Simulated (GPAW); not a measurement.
Runs of GPAW 26.7.0 on ScS. The structure is cubic, space group Fm-3m (No. 225). The conventional cell has a = 5.166 Å, b = 5.166 Å, c = 5.166 Å, α = 90.00°, β = 90.00°, γ = 90.00°. Sc (site symmetry m-3m) has 6 S at 2.58 Å as nearest neighbours. S (site symmetry m-3m) has 6 Sc at 2.58 Å as nearest neighbours. 

```csv
task,level,potentials or basis,U,band path,band points,eigensolver,pressure (GPa),V0 of scaled cells (Å³/atom),B0 (GPa)
equation of state,LDA,"the program's PAW data sets (release 1.2.1) made for this functional, pw",-,-,-,-,-,(a),119
band structure,r2SCAN,"GPAW PAW data sets (gpaw-data 1.2.1), pw",-,"GXWKGLUWLK,UX",80,-,3.0,-,-
equation of state,BLYP+D4,"PAW data sets generated in the run's folder for this functional, pw",-,-,-,davidson,-,(c),103
band structure,LDA+U,"the program's PAW data sets (release 1.2.1) made for this functional, pw",Sc d U = 4.5 eV,"GXWKGLUWLK,UX",60,-,1.4,-,-
band structure,LDA,"the program's PAW data sets (release 1.2.1) made for this functional, pw",-,"GXWKGLUWLK,UX",100,-,(b),-,-
band structure,SCAN,"GPAW PAW data sets (gpaw-data 1.2.1), pw",-,"GXWKGLUWLK,UX",60,-,2.7,-,-
band structure,RPBE,"the program's PAW data sets (release 1.2.1) made for this functional, pw",-,"GXWKGLUWLK,UX",80,-,5.8,-,-
```

Alike in all rows: no spin polarisation; cell as given; k mesh 7 × 7 × 7; cutoff (eV) 600; smearing fermi-dirac 0.05 eV.

Q: Fill in the values left out.

A: (a) 16.56; (b) -4.4; (c) 17.32.

Caveats: the PAW data sets were made with another functional, which shifts forces and pressure a little (some runs); U without spin polarisation on a metal has little footing (some runs).

Runs at the PBE level aren't shown here.

Wall-clock times with 2 atoms in the input: LDA+U band structure, 27 s; RPBE band structure, 33 s; LDA band structure, 38 s; LDA equation of state, 53 s; BLYP+D4 equation of state, 74 s; SCAN band structure, 84 s; r2SCAN band structure, 1.8 min. They ran on one thread of AMD EPYC 7R43 (Zen 3). The times give a sense of scale, and aren't a controlled comparison. The hosts were shared with other jobs.
